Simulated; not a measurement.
## TiAl3 under changes of volume

One of the cells (15.634 Å³/atom); the others are scaled copies at fixed shape and fractional positions:

```
Ti Al
1.0
    -1.91111    1.91111    4.28067
     1.91111   -1.91111    4.28067
     1.91111    1.91111   -4.28067
Ti Al
1 3
Cartesian
  0.0000 0.0000 0.0000
  1.9111 0.0000 2.1403
  0.0000 1.9111 2.1403
  0.0000 0.0000 4.2807
```

The cell comes from a database or a generator and needn't be the stable form of this composition.

```yaml
Program: an electronic-structure code
Functional: r2SCAN
Potentials_or_basis: all-electron LAPW, scalar-relativistic
Cutoff: 196 eV (chosen from the basis error)
Basis_error_allowed: 0.002 eV/atom
k_mesh: 10 × 10 × 10
Occupations: fermi-dirac, width 0.05 eV
Spin: no spin polarisation
```

```csv
volume (Å³/atom),energy over the lowest point (meV/atom),pressure (GPa)
14.696,23.27,8.2
15.009,10.18,5.3
15.322,?,?
15.634,0.00,0.2
15.947,1.93,-2.0
16.260,7.93,-4.0
16.572,17.59,-5.8
```

Question: What does the run at 15.322 Å³/atom give?

Answer: Energy over the lowest point 2.59 meV/atom; pressure 2.6 GPa.

Worked out: A Birch-Murnaghan fit of order 3 (a polynomial in V^(-2/3)) to the other rows has its minimum at 15.65 Å³/atom with B0 = V·E''(V) = 115 GPa and B' = 4.0 at fixed shape and positions, which overstates the stiffness. It gives 2.60 meV/atom at 15.322 Å³/atom, against the run's 2.59, and -dE/dV = 2.6 GPa, against 2.6.

Energies are extrapolated to zero smearing.

Timing: 7 timed runs behind this (r2SCAN single point; inputs of 4 atoms) took 44 to 60 s of wall time each (median 55 s), on 2 threads of Intel Xeon at 2.5 GHz (Skylake/Cascade Lake). Launch command: `dft run input.yaml --threads 2 --pin off --max-ram 6144MiB --backend cpu --events-out ev --progress --plain --runs-dir out`. The hosts were shared with other jobs. The program was a development build.
